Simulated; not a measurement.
**V2Ga5: properties at the relaxed cell**

One table from this session's results is given with a row withheld; the runs are named, their logs left out.

Computed with an electronic-structure code (DFT PBE, scalar-relativistic, plane waves, PAW, unless a step's input says otherwise).

## The system as given

It takes space group P4/mbm (No. 127, tetragonal). Conventional cell: a = 8.993 Å, b = 8.993 Å, c = 2.679 Å, α = 90.00°, β = 90.00°, γ = 90.00°. Around V (site symmetry m2m) lie 10 Ga at 2.64 to 2.75 Å and 2 V at 2.68 Å. Ga (site symmetry m) has 6 Ga at 2.68 to 2.95 Å and 4 V at 2.70 to 2.75 Å as nearest neighbours. Ga (site symmetry mmm) is surrounded by 4 V at 2.64 Å and 6 Ga at 2.68 to 2.70 Å.

Coordinates:

```xyz
14
Lattice="8.9932 0.0000 0.0000 0.0000 8.9932 0.0000 0.0000 0.0000 2.6786" Properties=species:S:1:pos:R:3 pbc="T T T"
V     2.8839    7.3805    1.3393
V     1.6127    2.8839    1.3393
V     6.1093    1.6127    1.3393
V     7.3805    6.1093    1.3393
Ga    2.6391    5.0520    0.0000
Ga    3.9412    2.6391    0.0000
Ga    6.3541    3.9412    0.0000
Ga    5.0520    6.3541    0.0000
Ga    7.1357    8.4378    0.0000
Ga    8.4378    1.8575    0.0000
Ga    1.8575    0.5554    0.0000
Ga    0.5554    7.1357    0.0000
Ga    4.4966    0.0000    0.0000
Ga    0.0000    4.4966    0.0000
```

It is the result of an earlier relaxation at this level (volume 15.47 Å³/atom; gap on the mesh: none (metal)).

The first run:

Contents of input.yaml:

```yaml
crystal:
  lattice:
    - [8.9932249978, 0.0, 0.0]
    - [0.0, 8.9932249978, 0.0]
    - [0.0, 0.0, 2.6786078589]
  atoms:
    - { symbol: V, position: [0.3206721645, 0.8206721645, 0.5] }
    - { symbol: V, position: [0.1793278355, 0.3206721645, 0.5] }
    - { symbol: V, position: [0.6793278355, 0.1793278355, 0.5] }
    - { symbol: V, position: [0.8206721645, 0.6793278355, 0.5] }
    - { symbol: Ga, position: [0.2934523136, 0.5617573183, 0.0] }
    - { symbol: Ga, position: [0.4382426817, 0.2934523136, 0.0] }
    - { symbol: Ga, position: [0.7065476864, 0.4382426817, 0.0] }
    - { symbol: Ga, position: [0.5617573183, 0.7065476864, 0.0] }
    - { symbol: Ga, position: [0.7934523136, 0.9382426817, 0.0] }
    - { symbol: Ga, position: [0.9382426817, 0.2065476864, 0.0] }
    - { symbol: Ga, position: [0.2065476864, 0.0617573183, 0.0] }
    - { symbol: Ga, position: [0.0617573183, 0.7934523136, 0.0] }
    - { symbol: Ga, position: [0.5, 0.0, 0.0] }
    - { symbol: Ga, position: [0.0, 0.5, 0.0] }
basis:
  ecutwfc: 420
kpoints:
  mp_grid: { grid: [4, 4, 14] }
hamiltonian:
  xc: pbesol
scf:
  occupations: { method: gaussian, width: 0.1 }
output:
  forces: true
  stress: true
  eigenvalues: true
relax:
  adjacent_minimum: "off"
  f_tol: 0.005
  max_steps: 50
  cell: { stress_tol: 0.05 }
```

Run with:

```
dft run input.yaml --threads 4 --pin off --max-ram 10240MiB --backend cpu --events-out ev --progress --plain --runs-dir out
```

Among the steps run: The cell under PBEsol; Relaxing with PBE+D3(BJ); The cell under LDA; The cell under r2SCAN.

One table of the session follows, with a row left open; its other results are not shown here.

It belongs to the step «Relaxed cells side by side». 

```
functional  a (Å)  b (Å)  c (Å)  volume (Å³/atom)
       PBE  8.993  8.993  2.679             15.47
    PBEsol  8.854  8.854  2.644             14.81
PBE+D3(BJ)  8.862  8.862  2.649             14.86
       LDA      ?      ?      ?                 ?
    r2SCAN  8.908  8.908  2.654             15.04
```

Estimate the missing values for LDA.

As computed: a (Å): 8.754; b (Å): 8.754; c (Å): 2.619; volume (Å³/atom): 14.34. In the column «a (Å)» it is the lowest.

Wall-clock times with 14 atoms in the input, where recorded: PBE cell relaxation, 2.3 min; PBEsol cell relaxation, 2.4 min; PBE+D3(BJ) cell relaxation, 2.4 min; LDA cell relaxation, 2.4 min; r2SCAN cell relaxation, 5.3 min. They ran on 4 threads of Arm Neoverse V1 or Intel Xeon Platinum 8259CL (Skylake/Cascade Lake). This isn't a like-for-like benchmark. The hosts were shared with other jobs. The program was a development build.
